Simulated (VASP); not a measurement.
**EuO: relaxation of cell and atoms with PBE**

EuO:

```xyz
2
Lattice="0.0000 2.5720 2.5720 2.5720 0.0000 2.5720 2.5720 2.5720 0.0000" Properties=species:S:1:pos:R:3 pbc="T T T"
Eu    0.0000    0.0000    0.0000
O     2.5720    2.5720    2.5720
```

```json
{"Program": "VASP 6.6.1", "Task": "relaxation of cell and atoms", "Functional": "PBE", "Potentials or basis": "VASP PAW PBE potentials, release 64 (Eu, O)", "Cutoff": "600 eV", "k mesh": "12 × 12 × 12", "Occupations": "methfessel-paxton, width 0.1 eV", "Spin": "collinear spin, ferromagnetic start", "Starting moments": "[7.0, 0.0] μB", "Further INCAR settings": "ALGO = Normal; EDIFF = 1e-06; AMIX = 0.2; BMIX = 0.0001; IBRION = 2; EDIFFG = -0.01; NSW = 90; ISIF = 3"}
```

* Relaxed volume: 16.17 Å³/atom
* Relaxed cell: a = 3.576 Å, b = 3.576 Å, c = 3.576 Å, α = 60.00°, β = 60.00°, γ = 60.00°
* Space group after relaxing (to 0.05 Å): Fm-3m (No. 225)
* Energy gained by relaxing: 12.6 meV/atom
* Ionic steps: 9
* Pressure after relaxing: -0.1 GPa
* Band gap on the k mesh: none (metal or under the smearing width)
* Net moment: 6.96 μB per cell
* Site moments: Eu +6.58; O -0.10 μB
* Valence electrons inside the program's atomic spheres: Eu 14.83; O 4.96

Step by step:
```tsv
step	energy change (eV)	largest force (eV/Å)	pressure (GPa)	volume (Å³)
1	0.0000	0.0000	-4.42	34.03
2	-0.0223	0.0000	1.76	31.77
3	-0.0253	0.0000	0.11	32.30
4	-0.0252	0.0000	-0.17	32.35
5	-0.0252	0.0000	-0.24	32.34
6	-0.0253	0.0000	-0.28	32.33
7	-0.0253	0.0000	-0.16	32.33
8	-0.0253	0.0000	-0.10	32.33
9	-0.0253	0.0000	-0.08	32.33
```

Final structure:
```
CELL_PARAMETERS angstrom
0.00000 2.52858 2.52858
2.52858 0.00000 2.52858
2.52858 2.52858 0.00000
ATOMIC_POSITIONS crystal
Eu 0.00000 0.00000 0.00000
O 0.50000 0.50000 0.50000
```

Levels at points of the mesh, in eV from the Fermi level:
Spin up:
| k point | band 11 | band 12 | band 13 | band 14 | band 15 | band 16 | band 17 | band 18 | band 19 |
| --- | --- | --- | --- | --- | --- | --- | --- | --- | --- |
| (0.00, 0.00, 0.00) | -0.24 | -0.24 | -0.19 | 0.09 | 0.09 | 0.09 | 1.60 | 1.60 | 1.60 |
| (0.50, 0.00, 0.00) | -0.51 | -0.28 | -0.28 | -0.27 | -0.23 | 2.32 | 4.51 | 4.51 | 5.04 |
| (0.50, 0.50, 0.00) | -0.41 | -0.37 | -0.37 | -0.29 | -0.02 | -0.02 | 3.66 | 5.93 | 6.87 |
Spin down:
| k point | band 6 | band 7 | band 8 | band 9 | band 10 | band 11 |
| --- | --- | --- | --- | --- | --- | --- |
| (0.00, 0.00, 0.00) | -3.93 | -3.93 | -3.93 | 0.94 | 2.73 | 2.73 |
| (0.50, 0.00, 0.00) | -5.99 | -5.08 | -5.08 | 3.16 | 3.68 | 4.11 |
| (0.50, 0.50, 0.00) | -3.85 | -3.83 | -3.83 | -0.37 | 4.16 | 4.24 |

Wall time 8.1 min on 1 thread of Intel(R) Xeon(R) Platinum 8488C (Sapphire Rapids), with other jobs on the host, peak memory 0.28 GiB.

Caveat: spin-orbit coupling is left out, which moves the levels of the heavy elements; a cell with one magnetic atom can't hold antiferromagnetic order, which such compounds often take; without U or exact exchange the f levels are misplaced, which can close gaps and shift moments and volumes. The state reached can hang on the start; a lower one may exist.
